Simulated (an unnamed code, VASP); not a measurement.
## ZrB2 in VASP and in the unnamed code

INCAR

```
SYSTEM = ZrB2
  ALGO = Normal
  EDIFF = 1E-6
  ENCUT = 520
  GGA = PE
  ISIF = 2
  ISMEAR = -1
  LASPH = .True.
  LCHARG = .False.
  LREAL = .False.
  LWAVE = .False.
  NBANDS = 16
  NELM = 100
  PREC = Accurate
  SIGMA = 0.05
```

The input KPOINTS:

```
k-points
0
Gamma
  11 11 9
  0 0 0
```

The input POSCAR:

```
ZrB2
1.0
    3.1675246616      0.0000000000      0.0000000000
   -1.5837623308      2.7431568240      0.0000000000
    0.0000000000      0.0000000000      3.5523880600
Zr B
1 2
Direct
    0.0000000000      0.0000000000      0.0000000000
    0.2133333333      0.6066666667      0.5000000000
    0.7866666667      0.3933333333      0.5000000000
```

Input for the unnamed code:

```yaml
crystal:
  lattice:
    - [3.1675246616, 0.0, 0.0]
    - [-1.5837623308, 2.743156824, 0.0]
    - [0.0, 0.0, 3.55238806]
  atoms:
    - { symbol: Zr, position: [0.0, 0.0, 0.0] }
    - { symbol: B, position: [0.2133333333, 0.6066666667, 0.5] }
    - { symbol: B, position: [0.7866666667, 0.3933333333, 0.5] }
kpoints:
  mp_grid: { grid: [11, 11, 9] }
scf:
  occupations: { method: fermi_dirac, width: 0.05 }
hamiltonian:
  xc: pbe
  pseudopotentials: { kind: all_electron, lapw: { basis_error: 0.001 } }
output:
  forces: true
  stress: true
  eigenvalues: true
  populations: true
```

Change from the starting cell: shortest bond scaled by 0.64, LAPW.

Alike in both runs: task single point; functional PBE; k mesh 11 × 11 × 9; occupations fermi-dirac, width 0.05 eV; no spin polarisation.

```csv
,VASP,unnamed code
version,VASP 6.6.1,unnamed code
potentials or method,"VASP PAW PBE potentials, release 64 (Zr_sv, B)","all-electron LAPW, scalar-relativistic"
plane-wave cutoff (eV),520,see its input
```

|  | VASP | unnamed code | unnamed code less VASP |
| --- | --- | --- | --- |
| pressure (GPa) | 56.1 | 55.3 | -0.80 |
| largest component of the traceless stress (GPa) | 63.14 | 62.38 | -0.769 |
| rms of the force components (eV/Å) | 13.785 | 13.616 | -0.1689 |

Atom by atom the forces differ by 0.169 eV/Å (rms over components). The unnamed code ran all-electron here, so the differences hold the error of VASP's frozen core and of both bases.

Caveats: so large a pressure means that the cell lies far from this level's equilibrium, or that cutoff or potentials fall short (VASP); forces of over 1 eV/Å show positions far from the minimum, so gaps and moduli don't describe the material at rest.

Cost of the runs:

- unnamed code: 83 s of wall time on 1 thread of an Intel Xeon Platinum 8488C (Sapphire Rapids), started by `dft run input.yaml --threads 1 --pin off --max-ram 3072MiB --backend cpu --events-out ev --progress --plain --runs-dir out`.

Each time is that of a single run on a host shared with other jobs, which can slow it. A time includes anything else that the run computed. The unnamed code was a development build.
